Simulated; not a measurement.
**YHSe: checking dH/dP = V**

The calculation used an electronic-structure code, DFT PBE, scalar-relativistic, plane waves, PAW. (420 eV cutoff, 9×9×8 k-mesh, Gaussian smearing of 0.02 eV, no spin polarisation)

Starting point, cell and atoms relaxed:

```
CELL_PARAMETERS angstrom
3.84428 0.00000 0.00000
-1.92214 3.32925 0.00000
0.00000 0.00000 3.91692
ATOMIC_POSITIONS crystal
Y 0.00000 0.00000 0.00000
H 0.33333 0.66667 0.00000
Se 0.66667 0.33333 0.50000
```

Cell and atoms were relaxed at each target pressure within the start's symmetry (P-6m2), at zero temperature; other phases can be more stable under pressure. H = E + PV with P the target; E is the free energy at the smearing used, whose derivative the pressure is, per atom and counted from zero pressure.

```csv
P (GPa),V (Å³/atom),E − E0 (meV),H − H0 (meV)
0,16.710,0.0,0.0
2,16.327,2.3,206.1
5,15.824,13.2,507.0
10,15.130,45.3,989.6
20,14.080,141.8,1899.4
40,12.677,397.5,3562.5
```

Problem. Thermodynamics gives dH/dP = V along a relaxed path. Integrate V over P by the trapezoid rule and compare with the computed enthalpies.

Solution. With 1 eV/Å³ = 160.22 GPa, each step adds the mean volume times ΔP / 160.22:
| P (GPa) | ∫V dP (meV) | H − H0 (meV) | difference (meV) |
| --- | --- | --- | --- |
| 2 | 206.2 | 206.1 | 0.1 |
| 5 | 507.2 | 507.0 | 0.2 |
| 10 | 990.2 | 989.6 | 0.6 |
| 20 | 1901.8 | 1899.4 | 2.4 |
| 40 | 3571.8 | 3562.5 | 9.3 |

V(P) curves upward, so the trapezoid rule runs high; integrating a smooth curve through the same points puts that excess at about 9.2 meV at 40 GPa, against the 9.3 meV found.

Problem. At 40 GPa, how much of the enthalpy change is stored energy and how much is the PV term?

Solution. E rises by 398 meV/atom and PV is 40 × 12.677 / 160.22 = 3165 meV/atom, so PV makes 89 % of ΔH. So between rival structures at high pressure a small difference in volume can outweigh the difference in energy: 1 % of this volume is worth 31.6 meV/atom at this pressure.

Problem. What bulk modulus do the lowest pressures give?

Solution. From the pressures that the runs reached, -1.94 GPa (17.131 Å³) and 2.00 GPa (16.327 Å³), B = −ΔP/Δln V = 3.94 / 0.0481 = 82 GPa, a mean over that range.

Problem. The gap is 1.541 eV at -1.94 GPa and 1.536 eV at 2.00 GPa. What pressure coefficient and volume deformation potential follow?

Solution. dE_g/dP = -1.3 meV/GPa, and a_V = dE_g/d ln V = −B dE_g/dP = 0.11 eV. A gap that closes or barely moves under pressure is usual where the conduction edge lies away from the zone centre, has d character, or where the bands broaden faster than they shift. If the edges move to other points of the zone within the range, this is a mean of two slopes. Gaps are Kohn–Sham gaps over the whole zone.

Run times: 14 of the runs behind this (inputs of 3 atoms) took 7.5 to 42 s of wall time each (median 16 s), on 1 to 4 threads of Arm Neoverse V2 (where recorded). For example: PBE cell relaxation, 7.5 s on 4 threads. Some hosts were shared, and the program was a development build.
